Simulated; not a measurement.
CsCdBr$_{3}$: relaxation

Run with:

```bash
dft run input.yaml --threads 2 --pin off --max-ram 3584MiB --backend cpu --events-out ev --progress --plain --runs-dir out
```

input.yaml:

```yaml
crystal:
  lattice:
    - [3.430276, 5.941409, 0.0]
    - [-3.430276, 5.941409, 0.0]
    - [0.0, 0.0, 5.896258]
  atoms:
    - { symbol: Cd, position: [0.0, 0.0, 0.0] }
    - { symbol: Cd, position: [0.0, 0.0, 0.5] }
    - { symbol: Br, position: [0.19, 0.62, 0.25] }
    - { symbol: Br, position: [0.38, 0.81, 0.75] }
    - { symbol: Br, position: [0.19, 0.19, 0.25] }
    - { symbol: Br, position: [0.81, 0.38, 0.75] }
    - { symbol: Br, position: [0.62, 0.19, 0.25] }
    - { symbol: Br, position: [0.81, 0.81, 0.75] }
    - { symbol: Cs, position: [0.6667, 0.6666, 0.25] }
    - { symbol: Cs, position: [0.3334, 0.3333, 0.75] }
  symmetry: { tolerance: 0.0003 }
kpoints:
  mp_grid: { grid: [5, 5, 5], shift: [0, 0, 0] }
magnetization:
  spin_polarized: false
scf:
  occupations: { method: fermi_dirac }
  lower_state_search: "off"
hamiltonian:
  pseudopotentials: { kind: paw }
  xc: pbe
basis:
  ecutwfc: 420
  fft_grid_basis: typed
relax:
  max_steps: 80
  cell: { p_target: 0.0 }
output:
  forces: true
  stress: true
  eigenvalues: true
  bader: true
  populations: true
  elf: true
  write_potential: true
  volumetric_format: npy
  dos:
    e_range: [-12, 8]
    de: 0.05
    projected: { site_lists: { Br: [Br], Cd: [Cd], Cs: [Cs] } }
checkpoint:
  read: saved_state
```

Origin of the cell: a database entry, scaled a little.

The smearing width isn't typed, so it takes its default of 0.1 eV.

The saved state is a converged single point of the same cell.

Steps («new basis» is an SCF on plane waves selected anew at the same cell):

| step | ΔF (meV/atom) | max force component (eV/Å) | P (GPa) | volume (Å³) | SCF iterations | step was |
| --- | --- | --- | --- | --- | --- | --- |
| 1 | 0.0 | 1.370 | 16.92 | 240.34 | 5 | accepted |
| 2 | -304.2 | 0.370 | 7.73 | 275.35 | 6 | accepted |
| 3 | -415.1 | 0.465 | 2.89 | 307.07 | 6 | accepted |
| 4 | -464.9 | 0.218 | 0.77 | 336.49 | 6 | accepted |
| 5 | -470.6 | 0.081 | -0.49 | 369.55 | 6 | accepted |
| 6 | -474.2 | 0.009 | 0.00 | 357.08 | 6 | accepted |
| 7 | -474.3 | 0.008 | -0.01 | 356.50 | 5 | accepted |
| 8 | -483.8 | 0.007 | 0.56 | 356.50 | 7 | new basis |
| 9 | -486.3 | 0.034 | 0.11 | 367.71 | 6 | accepted |
| 10 | -486.7 | 0.004 | 0.01 | 373.20 | 6 | accepted |
| 11 | -486.8 | 0.004 | 0.01 | 373.20 | 5 | new basis |

Step 1, with forces in eV/Å:

```xyz
10
Lattice="3.430 5.941 0.000 -3.430 5.941 0.000 0.000 0.000 5.896" Properties=species:S:1:pos:R:3:forces:R:3 pbc="T T T" step=1
Cd    0.000    0.000    0.000    0.000    0.000    0.000
Cd    0.000    0.000    2.948    0.000    0.000    0.000
Br   -1.475    4.813    1.474   -1.187    0.685    0.000
Br   -1.475    7.070    4.422   -1.187   -0.685    0.000
Br    0.000    2.258    1.474    0.000   -1.370    0.000
Br    1.475    7.070    4.422    1.187   -0.685    0.000
Br    1.475    4.813    1.474    1.187    0.685    0.000
Br    0.000    9.625    4.422    0.000    1.370    0.000
Cs    0.000    7.922    1.474    0.000    0.000    0.000
Cs    0.000    3.961    4.422    0.000    0.000    0.000
```

Step 2, with forces in eV/Å:

```xyz
10
Lattice="3.597 6.231 0.000 -3.597 6.231 0.000 0.000 0.000 6.142" Properties=species:S:1:pos:R:3:forces:R:3 pbc="T T T" step=2
Cd    0.000    0.000    0.000    0.000    0.000    0.000
Cd    0.000    0.000    3.071    0.000    0.000    0.000
Br   -1.636    5.098    1.536   -0.321    0.185    0.000
Br   -1.636    7.363    4.607   -0.321   -0.185    0.000
Br    0.000    2.265    1.536    0.000   -0.370    0.000
Br    1.636    7.363    4.607    0.321   -0.185    0.000
Br    1.636    5.098    1.536    0.321    0.185    0.000
Br    0.000   10.197    4.607    0.000    0.370    0.000
Cs    0.000    8.308    1.536    0.000    0.000    0.000
Cs    0.000    4.154    4.607    0.000    0.000    0.000
```

Step 3, with forces in eV/Å:

```xyz
10
Lattice="3.713 6.431 0.000 -3.713 6.431 0.000 0.000 0.000 6.431" Properties=species:S:1:pos:R:3:forces:R:3 pbc="T T T" step=3
Cd    0.000    0.000    0.000    0.000    0.000    0.000
Cd    0.000    0.000    3.215    0.000    0.000    0.000
Br   -1.725    5.283    1.608   -0.403    0.233    0.000
Br   -1.725    7.578    4.823   -0.403   -0.233    0.000
Br    0.000    2.295    1.608    0.000   -0.465    0.000
Br    1.725    7.578    4.823    0.403   -0.233    0.000
Br    1.725    5.283    1.608    0.403    0.233    0.000
Br    0.000   10.566    4.823    0.000    0.465    0.000
Cs    0.000    8.574    1.608    0.000    0.000    0.000
Cs    0.000    4.287    4.823    0.000    0.000    0.000
```

Step 4, with forces in eV/Å:

```xyz
10
Lattice="3.810 6.599 0.000 -3.810 6.599 0.000 0.000 0.000 6.693" Properties=species:S:1:pos:R:3:forces:R:3 pbc="T T T" step=4
Cd    0.000    0.000    0.000    0.000    0.000    0.000
Cd    0.000    0.000    3.346    0.000    0.000    0.000
Br   -1.850    5.467    1.673   -0.189    0.109    0.000
Br   -1.850    7.730    5.019   -0.189   -0.109    0.000
Br    0.000    2.263    1.673    0.000   -0.218    0.000
Br    1.850    7.730    5.019    0.189   -0.109    0.000
Br    1.850    5.467    1.673    0.189    0.109    0.000
Br    0.000   10.935    5.019    0.000    0.218    0.000
Cs    0.000    8.798    1.673    0.000    0.000    0.000
Cs    0.000    4.399    5.019    0.000    0.000    0.000
```

Step 5, with forces in eV/Å:

```xyz
10
Lattice="3.959 6.857 0.000 -3.959 6.857 0.000 0.000 0.000 6.806" Properties=species:S:1:pos:R:3:forces:R:3 pbc="T T T" step=5
Cd    0.000    0.000    0.000    0.000    0.000    0.000
Cd    0.000    0.000    3.403    0.000    0.000    0.000
Br   -2.032    5.745    1.702    0.070   -0.040    0.000
Br   -2.032    7.970    5.105    0.070    0.040    0.000
Br    0.000    2.225    1.702    0.000    0.081    0.000
Br    2.032    7.970    5.105   -0.070    0.040    0.000
Br    2.032    5.745    1.702   -0.070   -0.040    0.000
Br    0.000   11.489    5.105    0.000   -0.081    0.000
Cs    0.000    9.143    1.702    0.000    0.000    0.000
Cs    0.000    4.571    5.105    0.000    0.000    0.000
```

Step 8, with forces in eV/Å:

```xyz
10
Lattice="3.893 6.743 0.000 -3.893 6.743 0.000 0.000 0.000 6.790" Properties=species:S:1:pos:R:3:forces:R:3 pbc="T T T" step=8
Cd    0.000    0.000    0.000    0.000    0.000    0.000
Cd    0.000    0.000    3.395    0.000    0.000    0.000
Br   -1.959    5.626    1.698   -0.006    0.004    0.000
Br   -1.959    7.860    5.093   -0.006   -0.004    0.000
Br    0.000    2.234    1.698    0.000   -0.007    0.000
Br    1.959    7.860    5.093    0.006   -0.004    0.000
Br    1.959    5.626    1.698    0.006    0.004    0.000
Br    0.000   11.252    5.093    0.000    0.007    0.000
Cs    0.000    8.991    1.698    0.000    0.000    0.000
Cs    0.000    4.495    5.093    0.000    0.000    0.000
```

Step 9, with forces in eV/Å:

```xyz
10
Lattice="3.933 6.812 0.000 -3.933 6.812 0.000 0.000 0.000 6.862" Properties=species:S:1:pos:R:3:forces:R:3 pbc="T T T" step=9
Cd    0.000    0.000    0.000    0.000    0.000    0.000
Cd    0.000    0.000    3.431    0.000    0.000    0.000
Br   -1.998    5.695    1.715   -0.029    0.017    0.000
Br   -1.998    7.929    5.146   -0.029   -0.017    0.000
Br    0.000    2.234    1.715    0.000   -0.034    0.000
Br    1.998    7.929    5.146    0.029   -0.017    0.000
Br    1.998    5.695    1.715    0.029    0.017    0.000
Br    0.000   11.391    5.146    0.000    0.034    0.000
Cs    0.000    9.083    1.715    0.000    0.000    0.000
Cs    0.000    4.542    5.146    0.000    0.000    0.000
```

Step 11, with forces in eV/Å:

```xyz
10
Lattice="3.950 6.841 0.000 -3.950 6.841 0.000 0.000 0.000 6.906" Properties=species:S:1:pos:R:3:forces:R:3 pbc="T T T" step=11
Cd    0.000    0.000    0.000    0.000    0.000    0.000
Cd    0.000    0.000    3.453    0.000    0.000    0.000
Br   -2.022    5.728    1.726   -0.003    0.002    0.000
Br   -2.022    7.954    5.179   -0.003   -0.002    0.000
Br    0.000    2.225    1.726    0.000   -0.004    0.000
Br    2.022    7.954    5.179    0.003   -0.002    0.000
Br    2.022    5.728    1.726    0.003    0.002    0.000
Br    0.000   11.457    5.179    0.000    0.004    0.000
Cs    0.000    9.122    1.726    0.000    0.000    0.000
Cs    0.000    4.561    5.179    0.000    0.000    0.000
```

* Free energy lowered by: 486.8 meV/atom
* Volume change: 55.28 %
* Final pressure: 0.01 GPa
* Relaxation steps listed: 11
* Formation energy (elements under the same functional, gases as molecules, uncorrected): -1.287 eV/atom
* Gap on the mesh: 2.92 eV

Caveats: the relaxation held the start's symmetry, so the end may be a saddle point.

Time: 2.4 min on 2 threads of Arm Neoverse V1 (shared host), peak memory 0.8 GiB, from a saved density.
